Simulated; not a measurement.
**Which way does TiO2 + ZrS2 ⇌ TiS2 + ZrO2 run?**

Plane-wave DFT with scalar-relativistic PAW potentials, cutoff 420 eV, Γ-centred meshes chosen by cell and gap, Gaussian smearing with energies taken to zero width. Every cell was relaxed (cell and atoms) in a run of its own, within the symmetry of its start. Functional: PBEsol.

Total energies hold large constants for each element; a whole number of eV per atom of each element is taken off below, which cancels in a balanced reaction.

```tsv
compound	lowest structure computed	structures tried	V (Å³/atom)	gap on mesh (eV)	E (eV per formula unit, common shift removed)
TiO2	I4_1/amd	5	11.31	2.15	-9.8667
ZrS2	P-3m1	1	22.36	0.77	-4.1556
TiS2	P-3m1	2	18.30	0.00	-3.7470
ZrO2	P2_1/c	5	11.63	3.59	-10.7722
```

Problem. Work out the reaction energy at 0 K.

Solution. ΔE = E(TiS2) + E(ZrO2) − E(TiO2) − E(ZrS2) = -0.497 eV, or -48 kJ per mole of reaction (-83 meV/atom). The right side is lower: Ti takes S and Zr takes O. Pauling's electronegativities (Zr 1.33, Ti 1.54; O 3.44, S 2.58) would pair Zr with O, the most ionic bond; the result follows that. All four are computed as solids; where they are solids at ordinary conditions entropy changes little. A lower structure that wasn't tried would shift the value, and mixed crystals may lie lower than either side.

Each cell of TiS2, ZrS2 holds layers, and where no dispersion correction was added their binding is poorly described.

Cost: 4 timed runs behind this (PBEsol cell relaxation; inputs of 3 to 12 atoms) took 12 s to 2.1 min of wall time each, on 1 to 4 threads of various AMD EPYC, Arm Neoverse and Intel Xeon processors. Launch command of the longest: `dft run input.yaml --threads 1 --pin off --max-ram 2560MiB --backend cpu --events-out ev --progress --plain --runs-dir out`. The hosts were shared, so the times are rough. The program was a development build.
